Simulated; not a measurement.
The system is CSO.

```
CELL_PARAMETERS angstrom
2.60072 -3.62786 0.00000
2.60072 3.62786 0.00000
-0.93099 0.00000 4.14162
ATOMIC_POSITIONS crystal
S 0.31168 0.31168 0.99850
O 0.78374 0.78374 0.43643
C 0.58039 0.58039 0.24835
```

The cell comes from a database or a generator and needn't be the stable form of this composition.

Base run:

* Program: an electronic-structure code
* Functional: r2SCAN0 form with a typed share of exact exchange
* Potentials or basis: built-in PAW
* Cutoff: 500 eV (not typed: the program's choice for these potentials)
* k mesh: 4 × 4 × 4
* Occupations: fermi-dirac, width 0.05 eV
* Spin: no spin polarisation

Its results: band gap on the k mesh 9.19 eV, indirect (least direct gap 9.32 eV); pressure -4.4 GPa; largest force 4.154 eV/Å.

**Question.** The run is repeated on the same cell with these changes: share of exact exchange from 0.5 to 0.1. What comes out?

**Answer.** Band gap on the k mesh 6.13 eV, indirect (least direct gap 6.23 eV); pressure -2.3 GPa; largest force 2.181 eV/Å.

Caveats: the PAW data sets come from PBE, with cores solved anew for the run's functional, which leaves a small shift of forces and pressure; forces of over 1 eV/Å show positions far from the minimum, so gaps and moduli don't describe the material at rest; the thresholds are loose for stress.

A k mesh can miss the band edges.

Of two timed runs behind this (inputs of 3 atoms), the shorter took 57 s of wall time and the longer 73 s, on 2 threads of Arm Neoverse V1. Launch command: `dft run input.yaml --threads 2 --pin off --max-ram 5632MiB --backend cpu --events-out ev --progress --plain --runs-dir out`. The hosts were shared, so the times are rough. The program was a development build.
